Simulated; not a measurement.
**ScS: convergence with scf exx energy threshold**

Input of the first run (scf exx energy threshold 0.01); the others differ in this setting and in those tied to it:

The input input.yaml:

```yaml
crystal:
  lattice:
    - [0.0, 2.583, 2.583]
    - [2.583, 0.0, 2.583]
    - [2.583, 2.583, 0.0]
  atoms:
    - { symbol: Sc, position: [0.5, 0.5, 0.5] }
    - { symbol: S, position: [0.0, 0.0, 0.0] }
hamiltonian:
  xc: hse06
  pseudopotentials: { kind: paw }
kpoints:
  mp_grid: { grid: [5, 5, 5] }
scf:
  occupations: { method: gaussian, width: 0.1 }
  exx: { energy_threshold: 0.01 }
output:
  forces: true
  stress: true
  eigenvalues: true
```

Potentials or basis: built-in PAW.

Command:

```console
$ dft run input.yaml --threads 2 --pin off --max-ram 5632MiB --backend cpu --events-out ev --progress --plain --runs-dir out
```

Hardware: 2 threads of Arm Neoverse V1, on a shared host.

| scf exx energy threshold | energy less the tightest run, at zero smearing (meV/atom) | SCF cycles | CPU time (s) | peak memory (GiB) |
| --- | --- | --- | --- | --- |
| 0.01 | 0.00 | 12 | 18 | 0.7 |
| 0.001 | 0.00 | 12 | 18 | 0.7 |
| 0.0001 | 0.00 | 12 | 18 | 0.69 |
| 1e-05 | 0.00 | 12 | 18 | 0.7 |
| 1e-06 | 0.00 | 13 | 18 | 0.7 |
| 1e-07 | 0.00 | 14 | 19 | 0.7 |

Against the tightest run, the energy stays within 1 meV/atom from 0.01 on. The tightest run that finished is the yardstick and may itself not be fully converged.

Caveat, for the tightest run too: the k mesh is coarse (spacing up to 0.42 Å⁻¹), so the values aren't converged, least of all with exact exchange.
